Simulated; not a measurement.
PdPt:

```xyz
2
Lattice="1.3834 0.7987 4.5604 -1.3834 0.7987 4.5604 0.0000 -1.5974 4.5604" Properties=species:S:1:pos:R:3 pbc="T T T"
Pt    0.0000    0.0000    6.8406
Pd    0.0000    0.0000    0.0000
```

The cell comes from a database or a generator and needn't be the stable form of this composition.

```yaml
Program: an electronic-structure code
Task: relaxation of cell and atoms
Functional: HSE06
Potentials_or_basis: built-in PAW
Cutoff: "420 eV (not typed: the program's choice for these potentials)"
k_mesh: 6 × 6 × 6
Occupations: fermi-dirac, width 0.05 eV
Spin: no spin polarisation
```

At the start: volume 15.12 Å³/atom.

Q: How do energy, volume and symmetry change on relaxing?

A: It ends after 5 steps and the volume is 14.87 Å³/atom (-1.7 %); space group R-3m (No. 166, to 0.05 Å).

The path:
| step | energy change (eV) | largest force (eV/Å) | volume (Å³) |
| --- | --- | --- | --- |
| 1 | 0.0000 | 0.0000 | 30.23 |
| 2 | -0.0079 | 0.0000 | 29.79 |
| 3 | -0.0087 | 0.0000 | 29.69 |
| 4 | -0.0088 | 0.0000 | 29.73 |
| 5 | -0.0081 | 0.0000 | 29.73 |

Final structure:
```yaml
crystal:
  lattice:
    - [1.38345, 0.79874, 4.48448]
    - [-1.38345, 0.79874, 4.48448]
    - [0.00000, -1.59747, 4.48448]
  atoms:
    - { symbol: Pt, position: [0.50000, 0.50000, 0.50000] }
    - { symbol: Pd, position: [0.00000, 0.00000, 0.00000] }
```

Caveat: the k mesh is coarse (spacing up to 0.44 Å⁻¹), so the values aren't converged, least of all with exact exchange; the plane-wave basis is chosen anew once the cell has moved, so the energies of steps on either side of that aren't comparable; the PAW data sets come from PBE, with cores solved anew for the run's functional, which leaves a small shift of forces and pressure.

Timing: the HSE06 cell relaxation behind this (2 atoms in its input) took 1.8 min (wall time) on one NVIDIA H100 GPU, with 2 threads of AMD EPYC 7R13 (Zen 3). The host was shared with other jobs. The program was a development build.
